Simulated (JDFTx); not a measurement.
Li2S:

```
S Li
1.0
     0.00000    2.84450    2.84450
     2.84450    0.00000    2.84450
     2.84450    2.84450    0.00000
S Li
1 2
Direct
  0.00000 0.00000 0.00000
  0.75000 0.75000 0.75000
  0.25000 0.25000 0.25000
```

* Program: JDFTx 1.7.0 (patched build)
* Task: relaxation of cell and atoms
* Functional: PBEsol
* Dispersion: D3(BJ)
* Potentials or basis: PseudoDojo-SR-PBEsol-0.4.1-standard with smoothed tails
* Cutoff: 1007 eV
* Density cutoff: 8055 eV
* k mesh: 8 × 8 × 8
* Occupations: fermi-dirac, width 0.05 eV
* Spin: no spin polarisation

At the start: pressure -3.1 GPa; volume 15.34 Å³/atom.

Q: How do energy, volume and symmetry change on relaxing?

A: Over 6 steps the energy falls by 11.8 meV/atom and the volume is 14.21 Å³/atom (-7.4 %); space group Fm-3m (No. 225, to 0.05 Å).

Step by step:
```tsv
step	energy change (eV)	largest force (eV/Å)	pressure (GPa)	volume (Å³)
1	0.0000	0.0000	-3.14	46.03
2	-0.0124	0.0000	-2.59	45.34
3	-0.0352	0.0000	0.17	42.49
4	-0.0353	0.0000	0.00	42.64
5	-0.0353	0.0000	0.00	42.64
6	-0.0353	0.0000	0.00	42.64
```

Final structure:
```yaml
crystal:
  lattice:
    - [0.00000, 2.77283, 2.77283]
    - [2.77283, 0.00000, 2.77283]
    - [2.77283, 2.77283, 0.00000]
  atoms:
    - { symbol: S, position: [0.00000, 0.00000, 0.00000] }
    - { symbol: Li, position: [0.75000, 0.75000, 0.75000] }
    - { symbol: Li, position: [0.25000, 0.25000, 0.25000] }
```

Caveat: the plane waves are those of the starting cell, so after so large a change of volume the result is rough.

The PBEsol+D3(BJ) cell relaxation behind this (3 atoms in its input) took 4.3 min of wall time on one thread of Arm Neoverse V2. Launch command: `jdftx -c 1 -i Li2S.in -o Li2S.out`. The host was shared, so the time is rough.
